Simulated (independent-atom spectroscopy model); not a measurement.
## Nb₄N₅: electron backscattering and penetration

Material: Nb₄N₅, density 7.225 g/cm³ (from a cell in the Crystallography Open Database). Simulated by single-scattering Monte Carlo in a thick homogeneous target (6000 tracks per energy, so values carry statistical noise): Dirac partial-wave elastic cross sections of free atoms and continuous slowing down by the Joy-Luo formula, without straggling or secondary electrons. Tracks are followed down to 3 % of the beam energy or 100 eV, whichever is larger.

Input settings:

```yaml
task: "sem"
elements: ["Nb", "N"]
counts: [4, 5]
density: 7.225   # g/cm^3
beam_energy: [3, 5, 50]   # keV
tilt: 70   # deg
```

Beam tilt 70° from the normal.

```
beam (keV)  backscatter coefficient  mean exit energy / beam energy  depth holding 99 % of tracks (nm)  median deposition depth (nm)  radius holding 90 % of exits (nm)
         3                     0.56                            0.77                                 54                            11                                 34
         5                     0.59                            0.79                                110                            26                                 73
        50                     0.62                            0.83                               5000                          1300                               2900
```

Run: 1.3 s of CPU time on 1 thread of Intel(R) Xeon(R) Processor @ 2.60GHz (shared host), peak memory 0.87 GiB.
